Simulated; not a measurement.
Input of a run:

File input.yaml:

```yaml
crystal:
  lattice:
    - [11.2, 0.0, 0.0]
    - [0.0, 3.987, 0.0]
    - [0.0, 0.0, 4.334]
  atoms:
    - { symbol: Sn, position: [0.8806, 0.75, 0.8802] }
    - { symbol: Sn, position: [0.6194, 0.25, 0.3802] }
    - { symbol: Sn, position: [0.3806, 0.75, 0.6198] }
    - { symbol: Sn, position: [0.1194, 0.25, 0.1198] }
    - { symbol: S, position: [0.1492, 0.75, 0.5207] }
    - { symbol: S, position: [0.3508, 0.25, 0.0207] }
    - { symbol: S, position: [0.6492, 0.75, 0.9793] }
    - { symbol: S, position: [0.8508, 0.25, 0.4793] }
hamiltonian:
  xc: pbesol
  pseudopotentials: { kind: paw }
kpoints:
  mp_grid: { grid: [3, 7, 6] }
  band_path:
    path:
      - [[0.0, 0.0, 0.0], [0.0, 0.5, 0.0], [0.0, 0.5, 0.5], [0.0, 0.0, 0.5], [0.0, 0.0, 0.0], [0.5, 0.0, 0.0], [0.5, 0.5, 0.0], [0.5, 0.5, 0.5], [0.5, 0.0, 0.5], [0.5, 0.0, 0.0]]
      - [[0.0, 0.0, 0.5], [0.5, 0.0, 0.5]]
      - [[0.5, 0.5, 0.0], [0.0, 0.5, 0.0]]
      - [[0.0, 0.5, 0.5], [0.5, 0.5, 0.5]]
    npoints: 10
scf:
  occupations: { method: fermi_dirac, width: 0.05 }
  n_extra_bands: 20
output:
  forces: true
  stress: true
  eigenvalues: true
  fatbands: false
```

Potentials or basis: built-in PAW.

Launch:

```sh
$ dft run input.yaml --threads 4 --pin off --max-ram 11264MiB --backend cpu --events-out ev --progress --plain --runs-dir out
```

Problem. Estimate the band gap along the path.

Solution. 0.74 eV, indirect (least direct gap 0.86 eV).

Problem. What does it give for the largest force?

Solution. 0.068 eV/Å.

Stress tensor (GPa, compression positive):
```
-0.62  0.00  0.00
 0.00 -0.85  0.00
 0.00  0.00 -0.95
```

Caveat: the k mesh misses the band edges, so the gap on the mesh is wider than the one along the path; spin-orbit coupling is left out, which moves the levels of the heavy elements; the PAW data sets come from PBE, with cores solved anew for the run's functional, which leaves a small shift of forces and pressure.

**Measured values to compare with.**

“Linear dichroism of the optical properties of SnS and SnSe van der Waals crystals”, 2024, arxiv:2409.17412 reports, for a bulk crystal of SnS at 20 K: band gap 1.16 eV (indirect).

A measured gap of SnS is 1.16 eV (indirect; 20 K; “Linear dichroism of the optical properties of SnS and SnSe van der Waals crystals”, 2024, arxiv:2409.17412); the calculated 0.74 eV misses it by -0.42 eV. 2 values of this kind are on record (1.09 to 1.16 eV); this one was drawn at random. Spin-orbit coupling on Sn is left out. The value is that of PBEsol, without temperature or zero-point motion. Semilocal functionals fall short of measured gaps as a rule.

The PBEsol band structure behind this (8 atoms in its input) took 20 s of wall time on 4 threads of Intel Xeon at 2.7 GHz, with a peak memory of 1 GiB. The host was shared, so the time is rough. The program was a development build.
